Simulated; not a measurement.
Does relaxation matter for the field gradients of Rb3VS4?

Start: an entry of the Crystallography Open Database (COD), taken as it stands.

Space group Pnma (No. 62); a = 9.3960, b = 10.8892, c = 9.3639 Å.

| site | Wyckoff | site symmetry | x | y | z |
| --- | --- | --- | --- | --- | --- |
| Rb1 | 8d | 1 | 0.9535 | 0.4577 | 0.2076 |
| Rb9 | 4c | .m. | 0.8528 | 0.7500 | 0.4104 |
| V | 4c | .m. | 0.2198 | 0.2500 | 0.0171 |
| S17 | 4c | .m. | 0.2054 | 0.2500 | 0.2460 |
| S21 | 4c | .m. | 0.9932 | 0.7500 | 0.0715 |
| S25 | 8d | 1 | 0.6705 | 0.5865 | 0.0498 |

One atom of each set is listed.

Method: Kohn–Sham DFT, PBE, plane waves and PAW, scalar-relativistic, 420 eV cutoff, Γ-centred 3×3×3 k-points, Fermi–Dirac smearing 0.02 eV.

The largest force at the start is 0.084 eV/Å. Relaxing the ions at fixed cell moves them by 0.007 Å at most (atom 13, V) and 0.006 Å rms.

```csv
site,moved (Å),first shell before,first shell after,V_zz before (10²¹ V/m²),η before
Rb1,0.005,7 S at 3.28–3.49 Å; also 1 Rb at 3.83 Å,7 S at 3.27–3.50 Å; also 1 Rb at 3.83 Å,2.79,0.55
Rb9,0.007,"9 S at 3.26–4.18 Å; also 6 Rb at 3.83–4.61 Å, 2 V at 4.06–4.14 Å","9 S at 3.26–4.19 Å; also 6 Rb at 3.83–4.60 Å, 2 V at 4.06–4.13 Å",4.41,0.40
V,0.007,4 S at 2.15–2.17 Å,4 S at 2.15–2.17 Å,-0.65,0.22
S17,0.003,1 V at 2.15 Å,1 V at 2.15 Å,1.46,0.56
S21,0.007,1 V at 2.17 Å,1 V at 2.17 Å,1.11,0.37
S25,0.007,1 V at 2.15 Å,1 V at 2.15 Å,0.73,0.30
```

(1) What are V_zz and η after the relaxation?

## Answers

(1) 

```csv
site,V_zz after,η after,change of V_zz
Rb1,2.81,0.55,+0.02
Rb9,4.39,0.41,-0.02
V,-0.65,0.35,0.00
S17,1.57,0.50,+0.11
S21,1.10,0.39,-0.01
S25,0.77,0.28,+0.04
```

The largest change of V_zz is on S17, from 1.46 to 1.57. In per cent, |V_zz| changes by 0 to +1 on Rb, 0 on V, -1 to +7 on S (all sites that start above 0.5).

Without spin–orbit coupling (the program notes it for Rb) the gradients can shift by some per cent, and by up to a factor of two, as the program warns.

Time and hardware: of two timed runs behind this (inputs of 32 atoms), the shorter needed 2.5 min of wall time and the longer 4.4 min, on one thread of Arm Neoverse V1. Launch command: `dft run input.yaml --threads 1 --pin off --max-ram 3072MiB --backend cpu --events-out ev --progress --plain --runs-dir out`. The hosts were shared with other jobs. The program was a development build.
